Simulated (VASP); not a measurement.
The system is CuS (Covellite).

```
Cu S
1.0
     1.88150   -3.28400    0.00000
     1.88150    3.28400    0.00000
     0.00000    0.00000   16.22500
Cu S
6 6
Direct
  0.63770 0.36230 0.75000
  0.36230 0.63770 0.25000
  0.66280 0.33720 0.10700
  0.33720 0.66280 0.60700
  0.33720 0.66280 0.89300
  0.66280 0.33720 0.39300
  0.69320 0.30680 0.25000
  0.30680 0.69320 0.75000
  0.99920 0.00080 0.06270
  0.00080 0.99920 0.56270
  0.00080 0.99920 0.93730
  0.99920 0.00080 0.43730
```

Base run:

* Program: VASP 6.6.1
* Functional: PBEsol
* Potentials or basis: VASP PAW PBE potentials, release 64 (Cu_pv, S)
* Cutoff: 600 eV
* k mesh: 10 × 10 × 2
* Occupations: fermi-dirac, width 0.05 eV
* Spin: collinear spin, ferromagnetic start
* Starting moments: [1.0, 1.0, 1.0, 1.0, 1.0, 1.0, 0.0, 0.0, 0.0, 0.0, 0.0, 0.0] μB

Its results: band gap on the k mesh none (metal or under the smearing width); pressure -2.0 GPa; net moment 0.00 μB per cell; largest force 0.970 eV/Å.

Q: The run is repeated on the same cell with these changes: potentials or basis from VASP PAW PBE potentials, release 64 (Cu_pv, S) to VASP PAW PBE potentials, release 64 (Cu, S); cutoff from 600 eV to 520 eV; k mesh from 10 × 10 × 2 to 14 × 14 × 3; valence electrons from 138 to 102. What comes out?

A: Band gap on the k mesh none (metal or under the smearing width); pressure -1.4 GPa; net moment 0.00 μB per cell; largest force 0.953 eV/Å.

Caveats: the PAW data sets were made with another functional, which shifts forces and pressure a little.

Time and hardware: of two timed runs behind this (inputs of 12 atoms), the shorter took 48 min of wall time and the longer 56 min, on one MPI rank of AMD EPYC 9R45 (Zen 5). Launch command: `mpirun -np 1 vasp_std > vasp.out`. The hosts were shared with other jobs.
